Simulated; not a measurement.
# Al5C3N, one structure, two calculations

Cell: a structure deposited in the COD whose atoms were relaxed with PBE, the cell held.

```cif
data_Al5C3N
_symmetry_space_group_name_H-M 'P6_3/mmc'
_symmetry_Int_Tables_number 194
_cell_length_a 3.2800
_cell_length_b 3.2800
_cell_length_c 21.5500
_cell_angle_alpha 90.000
_cell_angle_beta 90.000
_cell_angle_gamma 120.000
loop_
_atom_site_label
_atom_site_type_symbol
_atom_site_symmetry_multiplicity
_atom_site_Wyckoff_symbol
_atom_site_fract_x
_atom_site_fract_y
_atom_site_fract_z
Al1 Al 4 e 0.0000 0.0000 0.6528
Al3 Al 4 f 0.3333 0.6667 0.5475
Al9 Al 2 d 0.3333 0.6667 0.7500
C11 C 4 f 0.3333 0.6667 0.6380
C13 C 2 a 0.0000 0.0000 0.5000
N N 2 b 0.0000 0.0000 0.7500
```

One atom of each set is listed.

First run. Method: Kohn–Sham DFT, PBE, plane waves and PAW, scalar-relativistic, 420 eV cutoff, Γ-centred 12×12×2 k-points, Fermi–Dirac smearing 0.05 eV.

```tsv
site	V_zz (10²¹ V/m²)	η
Al1	6.45	0.00
Al3	-3.63	0.00
Al9	3.62	0.00
C11	1.90	0.00
C13	-0.082	0.00
N	-0.73	0.00
```

Second run. The same atoms and settings, except that the gradients are read without the response of the frozen cores to their surroundings (frozen_core: stored), which the first run includes.

**Question.** What does the second run give?

**Answer.** 

```csv
site,V_zz,η,change of V_zz
Al1,5.84,0.00,-0.61
Al3,-3.41,0.00,+0.22
Al9,3.56,0.00,-0.06
C11,1.95,0.00,+0.05
C13,-0.096,0.00,-0.01
N,-0.76,0.00,-0.03
```

The largest change of V_zz is on Al1, from 6.45 to 5.84. In per cent, |V_zz| changes by -9 to -2 on Al, +3 on C, +4 on N (all sites that start above 0.5).

At this cell the principal stresses reach 8 GPa in size with PBE, which can matter for small gradients.

Timing: of two timed runs behind this (inputs of 18 atoms), the shorter took 45 s of wall time and the longer 2.4 min, on one thread of Arm Neoverse V1. Launch command: `dft run input.yaml --threads 1 --pin off --max-ram 2560MiB --backend cpu --events-out ev --progress --plain --runs-dir out`. The hosts were shared with other jobs. The program was a development build.
